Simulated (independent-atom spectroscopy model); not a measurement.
CeCoGe₃: electron backscattering and penetration

Material: CeCoGe₃, density 7.549 g/cm³ (from a cell in the Crystallography Open Database). Simulated by single-scattering Monte Carlo in a thick homogeneous target (6000 tracks per energy, so values carry statistical noise): Dirac partial-wave elastic cross sections of free atoms and continuous slowing down by the Joy-Luo formula, without straggling or secondary electrons. Tracks are followed down to 3 % of the beam energy or 100 eV, whichever is larger.

Input settings:

```yaml
task: "sem"
elements: ["Ce", "Co", "Ge"]
counts: [1, 1, 3]
density: 7.549   # g/cm^3
beam_energy: [2, 7, 10]   # keV
tilt: 0   # deg
```

Beam tilt 0° from the normal.

```csv
beam (keV),backscatter coefficient,mean exit energy / beam energy,depth holding 99 % of tracks (nm),median deposition depth (nm),radius holding 90 % of exits (nm)
2,0.34,0.70,39,11,17
7,0.34,0.71,230,70,120
10,0.35,0.72,410,120,220
```

Run: 0.55 s of CPU time on 1 thread of Intel(R) Xeon(R) Processor @ 2.60GHz (shared host), peak memory 0.87 GiB.
